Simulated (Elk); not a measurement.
KCl (Sylvite):

```xyz
2
Lattice="0.0000 3.1465 3.1465 3.1465 0.0000 3.1465 3.1465 3.1465 0.0000" Properties=species:S:1:pos:R:3 pbc="T T T"
K     0.0000    0.0000    0.0000
Cl    3.1465    3.1465    3.1465
```

Base run:

```yaml
Program: Elk 11.2.3 (patched build)
Functional: PBEsol
Potentials_or_basis: APW+lo
rgkmax: 8
k_mesh: 7 × 7 × 7
Occupations: fermi-dirac, width 0.05 eV
Spin: no spin polarisation
```

Its results: band gap on the k mesh 5.05 eV, direct.

Question: The run is repeated on the same cell with these changes: functional from PBEsol to LDA. What comes out?

Answer: Band gap on the k mesh 4.75 eV, direct.

Two timed runs behind this (inputs of 2 atoms) took 7.3 s of wall time each, on 4 threads of Arm Neoverse V2. The hosts were shared, so the times are rough.
